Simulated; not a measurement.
# Ti3In (Fm-3m): notebook

The runs below take Ti3In through single point, with PBEsol.

Everything below comes from runs of the program. Logs are shortened: lines on timing, memory, paths and dates and some standing lists are left out, and cuts for length are marked.

## (1) The crystal as given

The structure is cubic, space group Fm-3m (No. 225). The conventional cell has a = 6.642 Å, b = 6.642 Å, c = 6.642 Å, α = 90.00°, β = 90.00°, γ = 90.00°. In (site symmetry m-3m) is surrounded by 8 Ti at 2.88 Å. Ti (site symmetry -43m) is surrounded by 4 In at 2.88 Å and 4 Ti at 2.88 Å. Ti (site symmetry m-3m) is surrounded by 8 Ti at 2.88 Å.

The cell comes from a database or a generator and needn't be the stable form of this composition.

## (2) Single point, PBEsol, 17.22 Å³/atom (volume scaled by 0.94)

input.yaml

```yaml
crystal:
  lattice:
    - [0.0, 3.253262283, 3.253262283]
    - [3.253262283, 0.0, 3.253262283]
    - [3.253262283, 3.253262283, 0.0]
  atoms:
    - { symbol: In, position: [0.5, 0.5, 0.5] }
    - { symbol: Ti, position: [0.25, 0.25, 0.25] }
    - { symbol: Ti, position: [0.0, 0.0, 0.0] }
    - { symbol: Ti, position: [0.75, 0.75, 0.75] }
kpoints:
  mp_grid: { grid: [7, 7, 7] }
scf:
  occupations: { method: fermi_dirac, width: 0.05 }
hamiltonian:
  xc: pbesol
  pseudopotentials: { kind: all_electron, lapw: { basis_error: 0.001 } }
output:
  forces: true
  stress: true
  eigenvalues: true
```

Potentials or basis: all-electron LAPW, scalar-relativistic.

Started as:

```bash
dft run input.yaml --threads 2 --pin off --max-ram 8192MiB --backend cpu --events-out ev --progress --plain --runs-dir out
```

Standard output:

```text
Warning: RAYON_NUM_THREADS=2 ignored (pool sized by the plan → 2); use --threads N
LAPW: plane waves up to 7.958 Å⁻¹, error target 1.0e-3 eV per atom; small_component_spin mean_spin; Ti in spheres of 1.376 Å, 12 of its electrons in bands, Dirac shells []; In in spheres of 1.441 Å, 21 of its electrons in bands, Dirac shells [] (how accurate: hamiltonian.pseudopotentials.lapw.basis_error, Limitations)
Engine: dft, aarch64-unknown-linux-gnu
Pseudopotentials: kind: all_electron
Pseudopotential: In, LAPW, valence charge 21, lapw/all_electron/scalar/gaussian/In, Koelling and Harmon's equation, gaussian nucleus
Pseudopotential: Ti, LAPW, valence charge 12, lapw/all_electron/scalar/gaussian/Ti, Koelling and Harmon's equation, gaussian nucleus
Functional definition: PBEsol
  exchange = pbesol_x
  correlation = pbesol_c
Crystal: 4 atoms, lattice volume = 68.863 Å³
Basis set: ecut = 241.27095725613174 eV, 561 PW (Γ), exchange–correlation at level 2
Bands: 35, of which v1, the nominal top of the filled ones, is band 29 counted from 1 (28 counted from 0)
Symmetry: 48 space group operations
Space group: Fm-3m (ITA 225), of the structure as read, at distance tolerance 4.1e-5 Å
k-points: 20 of 343
Non-local potential: In, projectors of the file, none
Non-local potential: Ti, projectors of the file, none
Initial density: superposition of atomic densities (chi_scale 0.1, normalization cell, long waves kept (reshape's long-wave potential 0.00 eV rms))
Initial wavefunctions: plane waves of lowest kinetic energy (no species holds an atomic orbital)
Functional: x = pbesol(κ = 0.804, μ = 0.12345679012345678), c = pbesol(β = 0.046)
iter 1 solved again at ethr=1.11e-3 eV; its pass at ethr=1.00e-1 eV (dr2=6.34e-1 eV) is discarded
SCF iter   1: F=—  HF=-229597.187886 eV  |F-HF|=—  |Δ(HF+E_count)|=         —  Δρ=2.43e-2  dr2=6.35e-1  ethr=1.11e-3  ⟨swp⟩=2.0  Hψ=4641  notcnv=0
preconditioner: auto → Kerker (q_TF=auto, 2.644 Å⁻¹)  [metal: Δε(μ)=0.012 eV  Ē_g=7.705 eV  σ=0.050 eV  W_gap=0.06  n_scr=14 (ndim 8)  ℏωp=22.4 eV  f_vac=0.000  D(μ)=7.11/eV (n_scr^D=112)]
SCF iter   2: F=—  HF=-229596.957573 eV  |F-HF|=—  |Δ(HF+E_count)|=   2.30e-1  Δρ=3.23e-2  dr2=1.55e0  ethr=1.11e-3  ⟨swp⟩=3.0  Hψ=2458  notcnv=0
SCF iter   3: F=—  HF=-229596.679805 eV  |F-HF|=—  |Δ(HF+E_count)|=   2.78e-1  Δρ=2.24e-2  dr2=8.30e-1  ethr=1.11e-3  ⟨swp⟩=3.0  Hψ=2375  notcnv=0
SCF iter   4: F=—  HF=-229596.556260 eV  |F-HF|=—  |Δ(HF+E_count)|=   1.24e-1  Δρ=9.68e-3  dr2=1.30e-1  ethr=1.11e-3  ⟨swp⟩=2.0  Hψ=2249  notcnv=0
SCF iter   5: F=—  HF=-229596.528076 eV  |F-HF|=—  |Δ(HF+E_count)|=   2.82e-2  Δρ=4.25e-3  dr2=2.82e-2  ethr=2.28e-4  ⟨swp⟩=2.0  Hψ=2222  notcnv=0
SCF iter   6: F=—  HF=-229596.522812 eV  |F-HF|=—  |Δ(HF+E_count)|=         —  Δρ=1.84e-3  dr2=4.77e-3  ethr=4.94e-5  ⟨swp⟩=2.0  Hψ=2179  notcnv=0
the basis was enlarged: its passes take 382.1 KiB over the memory plan, 2 of 2 planned eigensolver slots
iter 7 solved again at ethr=6.81e-7 eV; its pass at ethr=8.36e-6 eV (dr2=3.88e-4 eV) is discarded
SCF iter   7: F=—  HF=-229596.522641 eV  |F-HF|=—  |Δ(HF+E_count)|=   1.72e-4  Δρ=5.87e-4  dr2=3.88e-4  ethr=6.81e-7  ⟨swp⟩=2.0  Hψ=3623  notcnv=0
SCF iter   8: F=—  HF=-229596.522499 eV  |F-HF|=—  |Δ(HF+E_count)|=   1.41e-4  Δρ=1.61e-4  dr2=3.31e-5  ethr=6.81e-7  ⟨swp⟩=2.4  Hψ=2190  notcnv=0
SCF iter   9: F=—  HF=-229596.522495 eV  |F-HF|=—  |Δ(HF+E_count)|=   4.79e-6  Δρ=9.03e-5  dr2=1.34e-5  ethr=5.81e-8  ⟨swp⟩=2.0  Hψ=2179  notcnv=0
SCF iter  10: F=—  HF=-229596.522492 eV  |F-HF|=—  |Δ(HF+E_count)|=   2.69e-6  Δρ=2.07e-5  dr2=6.16e-7  ethr=2.34e-8  ⟨swp⟩=2.2  Hψ=2185  notcnv=0
SCF iter  11: F=-229596.522492 eV  HF=-229596.522492 eV  |F-HF|=1.13e-7  |Δ(HF+E_count)|=   9.12e-8  Δρ=6.33e-6  dr2=5.89e-8  ethr=1.08e-9  ⟨swp⟩=2.0  Hψ=2179  notcnv=0
SCF 1 converged in 11 iterations: F = -229596.522492 eV  dr2 = 5.89e-8
SCF converged after 11 iterations
Free energy (F): -229596.522492 eV
Harris-Foulkes:  -229596.522492 eV  (|F-HF|=1.13e-7)
Internal energy: -229596.458181 eV  (E = F + TS)
E sigma→0 (E₀):  -229596.490336 eV
Entropy (-TS):   -0.064311 eV (-16.078 meV/atom)
Fermi energy:    15.586391 eV
--- Per-component energies (eV) ---
  E_band       = -875.775725
  E_kinetic    = 238184.865814
  E_xc         = -7647.923032
  E_electrostatic = -460133.400963  (all electrons and nuclei)
  E_smearing   = -0.064311  (= −TS)
  E_closure    = 0.000000  (closes the sum)
  E_atoms      = -229571.660482  (free atoms, spherical and without spin; not in F)
  Σ components = -229596.522492   (vs F -229596.522492, Δ=0.00e0)
  Basis errors (estimates in eV, not in F): energy 1.9e-4 per atom: plane waves 1.5e-4 (7.7e-5 summed), levels above the bands 6.3e-24, relativity 8.7e-9, radial functions 4.2e-5, core shells 1.1e-7; eigenvalues (radial functions only) 8.9e-7; not estimated: angular momenta, meshes, grids; target (lapw.basis_error) 1.0e-3; muffin-tin radii Ti 1.376 Å, In 1.441 Å
--- Forces (eV/Å), atoms counted from 1 ---
  atom   1  In     0.00000000    -0.00000000     0.00000000
  atom   2  Ti    -0.00000000    -0.00000000     0.00000000
  atom   3  Ti    -0.00000000     0.00000000     0.00000000
  atom   4  Ti    -0.00000000    -0.00000000    -0.00000000
  max |Σ_I F_I| component: 7.40e-17 eV/Å
--- Stress (GPa, compression-positive) ---
        1.306956       0.000000      -0.000000
        0.000000       1.306956       0.000000
       -0.000000       0.000000       1.306956
  P = ⅓ Tr σ = 1.3070 GPa (13.070 kbar)
--- Band table (eV; the first three rows and the last of 20) ---
  k-point 0: bands = ["-99.0383", "-57.5558", "-57.5558", "-57.5558", "-40.8053", "-40.7517", "-40.4398", "-17.2166", "-17.2166", "-17.2166", "-17.1987", "-17.1987", "-17.1987", "-16.7791", "-16.7791", "-16.7791", "1.6739", "1.6739", "1.6739", "1.7258", "1.7258", "7.4129", "13.7676", "13.7676", "13.7676", "14.1997", "14.1997", "15.6247", "15.6247", "15.6247", "18.0244", "18.0244", "18.0244", "18.4148", "18.4148"]
  k-point 1: bands = ["-99.0383", "-57.5558", "-57.5558", "-57.5558", "-40.8010", "-40.7533", "-40.4426", "-17.2538", "-17.2356", "-17.2356", "-17.1839", "-17.1839", "-17.1544", "-16.7879", "-16.7750", "-16.7750", "1.6702", "1.6747", "1.6747", "1.7296", "1.7296", "7.6475", "13.4239", "13.6454", "13.6454", "14.4951", "14.4951", "15.5084", "15.5673", "15.5673", "17.4993", "17.7374", "17.7374", "18.3651", "18.3651"]
  k-point 2: bands = ["-99.0383", "-57.5559", "-57.5558", "-57.5558", "-40.7900", "-40.7579", "-40.4491", "-17.2658", "-17.2583", "-17.2583", "-17.1705", "-17.1705", "-17.1360", "-16.7982", "-16.7658", "-16.7658", "1.6617", "1.6762", "1.6762", "1.7381", "1.7381", "8.3006", "12.5335", "13.5779", "13.5779", "14.9568", "14.9568", "15.2016", "15.4961", "15.4961", "16.9005", "17.2089", "17.2089", "18.2963", "18.2963"]
  k-point 19: bands = ["-99.0383", "-57.5559", "-57.5559", "-57.5559", "-40.7686", "-40.7678", "-40.4607", "-17.3564", "-17.2807", "-17.2266", "-17.2202", "-17.1042", "-17.0934", "-16.7953", "-16.7740", "-16.7423", "1.6547", "1.6651", "1.6838", "1.7310", "1.7532", "9.7004", "12.3450", "12.4756", "13.6445", "14.4717", "15.1310", "15.3350", "15.6398", "16.2328", "16.2915", "16.4263", "17.2415", "17.7809", "17.9124"]
```

Wall time 8.3 s (2 threads of Arm Neoverse V2, shared host); peak memory 0.38 GiB.

What came out:

```
Free energy            : -229596.5225 eV
Pressure               : 1.3 GPa
Band gap on the k mesh : none (metal or under the smearing width)
```

## (3) Single point, PBEsol, 17.58 Å³/atom (volume scaled by 0.96)

Edit input.yaml of step 2 so:

```diff
@@ -2,5 +2,5 @@
   lattice:
-    - [0.0, 3.253262283, 3.253262283]
-    - [3.253262283, 0.0, 3.253262283]
-    - [3.253262283, 3.253262283, 0.0]
+    - [0.0, 3.2761733357, 3.2761733357]
+    - [3.2761733357, 0.0, 3.2761733357]
+    - [3.2761733357, 3.2761733357, 0.0]
   atoms:
```

Potentials or basis: all-electron LAPW, scalar-relativistic.

Started as:

```bash
dft run input.yaml --threads 2 --pin off --max-ram 8192MiB --backend cpu --events-out ev --progress --plain --runs-dir out
```

It took 8.3 s on 2 threads of Arm Neoverse V2, shared host; peak memory 0.38 GiB.

The run converged. Its results:

```yaml
Free_energy: -229596.5230 eV
Pressure: -1.1 GPa
Band_gap_on_the_k_mesh: none (metal or under the smearing width)
```

## (4) Single point, PBEsol, 17.95 Å³/atom (volume scaled by 0.98)

Edit input.yaml of step 3 so:

```diff
@@ -2,5 +2,5 @@
   lattice:
-    - [0.0, 3.2761733357, 3.2761733357]
-    - [3.2761733357, 0.0, 3.2761733357]
-    - [3.2761733357, 3.2761733357, 0.0]
+    - [0.0, 3.2987683485, 3.2987683485]
+    - [3.2987683485, 0.0, 3.2987683485]
+    - [3.2987683485, 3.2987683485, 0.0]
   atoms:
```

Started as:

```bash
dft run input.yaml --threads 2 --pin off --max-ram 8192MiB --backend cpu --events-out ev --progress --plain --runs-dir out
```

Wall time 8.3 s (2 threads of Arm Neoverse V2, shared host); peak memory 0.38 GiB.

The run converged. Its results:

| Property | Result |
| --- | --- |
| Free energy | -229596.5022 eV |
| Pressure | -3.4 GPa |
| Band gap on the k mesh | none (metal or under the smearing width) |

## (5) Single point, PBEsol, 18.31 Å³/atom

Edit input.yaml of step 4 so:

```diff
@@ -2,5 +2,5 @@
   lattice:
-    - [0.0, 3.2987683485, 3.2987683485]
-    - [3.2987683485, 0.0, 3.2987683485]
-    - [3.2987683485, 3.2987683485, 0.0]
+    - [0.0, 3.321058, 3.321058]
+    - [3.321058, 0.0, 3.321058]
+    - [3.321058, 3.321058, 0.0]
   atoms:
```

Started as:

```bash
dft run input.yaml --threads 2 --pin off --max-ram 8192MiB --backend cpu --events-out ev --progress --plain --runs-dir out
```

It took 9.2 s on 2 threads of Arm Neoverse V2, shared host; peak memory 0.38 GiB.

It converged, with:

```
Free energy            : -229596.4623 eV
Pressure               : -5.3 GPa
Band gap on the k mesh : none (metal or under the smearing width)
```

## (6) Single point, PBEsol, 18.68 Å³/atom (volume scaled by 1.02)

Edit input.yaml of step 5 so:

```diff
@@ -2,5 +2,5 @@
   lattice:
-    - [0.0, 3.321058, 3.321058]
-    - [3.321058, 0.0, 3.321058]
-    - [3.321058, 3.321058, 0.0]
+    - [0.0, 3.3430524026, 3.3430524026]
+    - [3.3430524026, 0.0, 3.3430524026]
+    - [3.3430524026, 3.3430524026, 0.0]
   atoms:
```

Potentials or basis: all-electron LAPW, scalar-relativistic.

Started as:

```bash
dft run input.yaml --threads 2 --pin off --max-ram 8192MiB --backend cpu --events-out ev --progress --plain --runs-dir out
```

It took 9.4 s on 2 threads of Arm Neoverse V2, shared host; peak memory 0.37 GiB.

The run converged. Its results:

* Free energy: -229596.4052 eV
* Pressure: -7.1 GPa
* Band gap on the k mesh: none (metal or under the smearing width)

## (7) Single point, PBEsol, 19.05 Å³/atom (volume scaled by 1.04)

Edit input.yaml of step 6 so:

```diff
@@ -2,5 +2,5 @@
   lattice:
-    - [0.0, 3.3430524026, 3.3430524026]
-    - [3.3430524026, 0.0, 3.3430524026]
-    - [3.3430524026, 3.3430524026, 0.0]
+    - [0.0, 3.3647611433, 3.3647611433]
+    - [3.3647611433, 0.0, 3.3647611433]
+    - [3.3647611433, 3.3647611433, 0.0]
   atoms:
```

Started as:

```bash
dft run input.yaml --threads 2 --pin off --max-ram 8192MiB --backend cpu --events-out ev --progress --plain --runs-dir out
```

It took 9.4 s on 2 threads of Arm Neoverse V2, shared host; peak memory 0.38 GiB.

The run converged. Its results:

```
Free energy            : -229596.3326 eV
Pressure               : -8.7 GPa
Band gap on the k mesh : none (metal or under the smearing width)
```

## (8) Single point, PBEsol, 19.41 Å³/atom (volume scaled by 1.06)

Edit input.yaml of step 7 so:

```diff
@@ -2,5 +2,5 @@
   lattice:
-    - [0.0, 3.3647611433, 3.3647611433]
-    - [3.3647611433, 0.0, 3.3647611433]
-    - [3.3647611433, 3.3647611433, 0.0]
+    - [0.0, 3.3861933208, 3.3861933208]
+    - [3.3861933208, 0.0, 3.3861933208]
+    - [3.3861933208, 3.3861933208, 0.0]
   atoms:
```

Started as:

```bash
dft run input.yaml --threads 2 --pin off --max-ram 8192MiB --backend cpu --events-out ev --progress --plain --runs-dir out
```

It took 9.4 s on 2 threads of Arm Neoverse V2, shared host; peak memory 0.38 GiB.

It converged, with:

| Quantity | Value |
| --- | --- |
| Free energy | -229596.2460 eV |
| Pressure | -10.2 GPa |
| Band gap on the k mesh | none (metal or under the smearing width) |
